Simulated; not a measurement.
Theory: DFT PBE, scalar-relativistic, plane waves, PAW. Cutoff 420 eV, Γ-centred meshes of about 0.25 Å⁻¹ or finer for metals and 0.3 Å⁻¹ for insulators (2π included), Gaussian smearing. No spin polarisation.

These are static total energies at zero pressure.

Two relaxed structures of YbSi2Os2:

A.

```
Yb Si Os
1.0
    -2.07794    2.07794    4.88502
     2.07794   -2.07794    4.88502
     2.07794    2.07794   -4.88502
Yb Si Os
1 2 2
Direct
  0.00000 0.00000 0.00000
  0.62750 0.62750 0.00000
  0.37250 0.37250 0.00000
  0.25000 0.75000 0.50000
  0.75000 0.25000 0.50000
```

B.

```
Yb Si Os
1.0
    -2.07529    2.07529    5.02878
     2.07529   -2.07529    5.02878
     2.07529    2.07529   -5.02878
Yb Si Os
1 2 2
Direct
  0.00000 0.00000 0.00000
  0.75000 0.25000 0.50000
  0.25000 0.75000 0.50000
  0.62133 0.62133 0.00000
  0.37867 0.37867 0.00000
```

Question: Which would you expect to be lower, and how large is the difference?

Answer: A is lower, by 226 meV/atom. A has space group I4/mmm (No. 139), 16.9 Å³/atom and no gap on its mesh; B has space group I4/mmm (No. 139), 17.3 Å³/atom and no gap. Counting Si atoms around Os and Yb (those within 1.25 times the shortest such distance or 1.15 times the sum of covalent radii, 1.27 where that leaves under three; a plus sign parts nearer from farther groups), A has Yb 8+2, Os 4 and B has Yb 8, Os 4. A holds Si–Si pairs (shortest 2.49 Å); in B the shortest Si–Si distance is 2.93 Å. Both come from trial cells of a structure search. A has the structure into which a cell as deposited in COD relaxes.

Spin–orbit coupling, which can matter for Os, is left out. The 4f shell of Yb is treated without a Hubbard U. Trial moments fell under 0.15 μB along the way in I4/mmm; another start might hold them. With atoms moved at random, A came back. B had no clear such test and can be a saddle point.

Wall times, where recorded: PBE single point (2 runs, 5 atoms), 20 to 26 s each on one thread; PBE cell relaxation (4 runs, 5 atoms), 32 to 62 s each on one thread; PBE phonon run, 1.7 min on 3 threads. They ran on Intel Xeon 6975P-C (Granite Rapids). Launch command of the longest: `dft run input.yaml --threads 3 --pin off --max-ram 7680MiB --backend cpu --events-out ev --progress --plain --runs-dir out`. This isn't a like-for-like benchmark. The hosts were shared with other jobs. The program was a development build.
